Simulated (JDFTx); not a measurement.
# InP under changes of volume

One of the cells (25.728 Å³/atom); the others are scaled copies at fixed shape and fractional positions:

```
In P
1.0
     4.16811    0.00000    0.00000
    -2.08406    3.60969    0.00000
     0.00000    0.00000    6.83999
In P
2 2
Cartesian
  0.0000 2.4065 0.0013
  2.0841 1.2032 3.4213
  0.0000 2.4065 2.5637
  2.0841 1.2032 5.9837
```

Measurements of this composition are mostly on another form, of space group No. 216.

| Quantity | Value |
| --- | --- |
| Program | JDFTx 1.7.0 (patched build) |
| Functional | PBE |
| Potentials or basis | PseudoDojo-SR-PBE-0.5-standard |
| Cutoff | 952 eV |
| Density cutoff | 7619 eV |
| k mesh | 7 × 7 × 4 |
| Occupations | fermi-dirac, width 0.05 eV |
| Spin | no spin polarisation |

```csv
volume (Å³/atom),energy over the lowest point (meV/atom),pressure (GPa),gap on the mesh (eV),largest force (eV/Å)
24.184,?,?,?,?
24.699,24.73,4.8,0.88,0.011
25.213,11.79,3.2,0.77,0.006
25.728,3.72,1.8,0.65,0.001
26.242,0.00,0.5,0.54,0.003
26.757,0.18,-0.6,0.43,0.007
27.272,3.85,-1.6,0.32,0.011
```

What does the run at 24.184 Å³/atom give?

Energy over the lowest point 43.08 meV/atom; pressure 6.6 GPa; gap on the mesh 1.00 eV; largest force 0.017 eV/Å.

Worked out: A Birch-Murnaghan fit of order 3 (a polynomial in V^(-2/3)) to the other rows has its minimum at 26.47 Å³/atom with B0 = V·E''(V) = 59 GPa and B' = 4.7 at fixed shape and positions, which overstates the stiffness. It gives 43.15 meV/atom at 24.184 Å³/atom, against the run's 43.08, and -dE/dV = 6.6 GPa, against 6.6. A straight line through the other rows of the gap, of slope -5.67 eV per unit of ln V (its deformation potential), extrapolates to 1.00 eV, against the run's 1.00.

Energies are extrapolated to zero smearing.

Caveats: spin-orbit coupling is left out, which moves the levels of the heavy elements; an odd mesh through Γ misses points on the zone boundary, where band edges often lie (some runs).

Time and hardware: 7 timed runs behind this (PBE equation of state; inputs of 4 atoms) took 4.7 to 5.5 min of wall time each (median 5.4 min), on one thread of Arm Neoverse V1. Launch command: `jdftx -c 1 -i InP.in -o InP.out`. The hosts were shared with other jobs.
